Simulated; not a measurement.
Where the states of CaPd5 lie

```xyz
6
Lattice="5.1470 0.0000 0.0000 -2.5735 4.4574 0.0000 0.0000 0.0000 4.2240" Properties=species:S:1:pos:R:3 pbc="T T T"
Ca    0.0000    0.0000    0.0000
Pd    2.5735    0.0000    2.1120
Pd    1.2867    2.2287    2.1120
Pd   -1.2867    2.2287    2.1120
Pd    0.0000    2.9716    0.0000
Pd    2.5735    1.4858    0.0000
```

The geometry is COD entry 1527060, unchecked; take it as a test cell.

Spin polarisation is left out, and whether a magnetic state lies lower isn't shown here.

Level of theory: DFT, PBE, all-electron LAPW, scalar-relativistic.

Settings: a Γ-centred 7×7×7 k mesh, Fermi–Dirac smearing of 0.05 eV, basis error target 1 meV/atom, no spin polarisation.

(1) Which of the resolved shells contributes most within 0.3 eV of the Fermi level?

(2) Where is the centre of the filled Pd 4d states between -14 eV and the top of the filled states?

(3) Tabulate the density of states.

Results:

(1) Pd 4d, with 81 % of all states there; Ca 4s follows with 3 %.

(2) -3.01 eV from the Fermi level.

(3) States per eV and cell, averaged over 0.4 eV, from -5.8 to 3.6 eV, with energies (bin centres) from the Fermi level; empty bins are left out. The partial columns, the largest 4 alone, are projections on Löwdin-orthogonalised atomic shells (those that the program's projection atoms carry: the occupied ones and, for some elements, an empty d or f shell; other empty shells have no column), summed over atoms of an element. Weights on diffuse s and p shells depend on that basis and aren't pure angular character.
```
E (eV)  total  Pd 4d  Ca 4s  Pd 4p  Pd 4s
  -5.7   3.80   3.22   0.26   0.01   0.02
  -5.3   3.31   2.68   0.35   0.01   0.02
  -4.9   9.71   9.05   0.26   0.02   0.03
  -4.5  11.34  10.59   0.42   0.02   0.02
  -4.1  11.57  10.78   0.36   0.02   0.01
  -3.7   8.52   7.75   0.32   0.02   0.01
  -3.3   9.55   8.76   0.23   0.02   0.01
  -2.9   9.98   9.03   0.13   0.02   0.00
  -2.5   7.19   6.55   0.06   0.01   0.00
  -2.1  10.01   9.13   0.10   0.01   0.00
  -1.7   9.44   8.84   0.02   0.00   0.00
  -1.3  14.36  13.69   0.08   0.01   0.00
  -0.9   8.73   7.85   0.08   0.00   0.00
  -0.5   4.96   4.12   0.08   0.00   0.00
  -0.1   4.91   3.92   0.14   0.00   0.00
   0.3   3.20   2.53   0.09   0.00   0.00
   0.7   1.72   0.54   0.18   0.00   0.00
   1.1   1.75   0.32   0.17   0.00   0.00
   1.5   1.27   0.16   0.14   0.00   0.00
   1.9   2.03   0.25   0.14   0.00   0.00
   2.3   2.33   0.26   0.04   0.00   0.00
   2.7   3.70   0.31   0.03   0.00   0.00
   3.1   3.57   0.23   0.02   0.00   0.00
   3.5   2.09   0.12   0.01   0.00   0.00
```

Time and hardware: the run behind this (6 atoms in its input) took 93 s (wall time) on 2 threads (processor not recorded). The program was a development build.
